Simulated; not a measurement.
Crystal: GeSe.

```
Se Ge
1.0
     0.00000    2.80845    2.80845
     2.80845    0.00000    2.80845
     2.80845    2.80845    0.00000
Se Ge
1 1
Direct
  0.50000 0.50000 0.50000
  0.00000 0.00000 0.00000
```

Measurements of this composition are mostly on another form, of space group No. 62.

```yaml
Program: an electronic-structure code
Task: relaxation of cell and atoms
Functional: PBEsol
Potentials_or_basis: built-in PAW
Cutoff: "420 eV (not typed: the program's choice for these potentials)"
k_mesh: 8 × 8 × 8
Occupations: fermi-dirac, width 0.05 eV
Spin: no spin polarisation
```

At the start: volume 22.15 Å³/atom.

Where does the relaxation end?

It ends after 5 steps and the volume is 21.50 Å³/atom (-3.0 %); space group Fm-3m (No. 225, to 0.05 Å).

The path:
| step | energy change (eV) | largest force (eV/Å) | volume (Å³) |
| --- | --- | --- | --- |
| 1 | 0.0000 | 0.0000 | 44.30 |
| 2 | -0.0048 | 0.0000 | 42.17 |
| 3 | -0.0081 | 0.0000 | 43.03 |
| 4 | -0.0081 | 0.0000 | 42.99 |
| 5 | -0.0079 | 0.0000 | 42.99 |

Final structure:
```
Se Ge
1.0
     0.00000    2.78050    2.78050
     2.78050    0.00000    2.78050
     2.78050    2.78050    0.00000
Se Ge
1 1
Direct
  0.50000 0.50000 0.50000
  0.00000 0.00000 0.00000
```

Caveat: the plane-wave basis is chosen anew once the cell has moved, so the energies of steps on either side of that aren't comparable; the PAW data sets come from PBE, with cores solved anew for the run's functional, which leaves a small shift of forces and pressure.

Run time: the PBEsol cell relaxation behind this (2 atoms in its input) took 2.4 s of wall time on 2 threads of Intel Xeon 6975P-C (Granite Rapids), with a peak memory of 0.4 GiB. The command was `dft run input.yaml --threads 2 --pin off --max-ram 5632MiB --backend cpu --events-out ev --progress --plain --runs-dir out`. The host was shared, and the program was a development build.
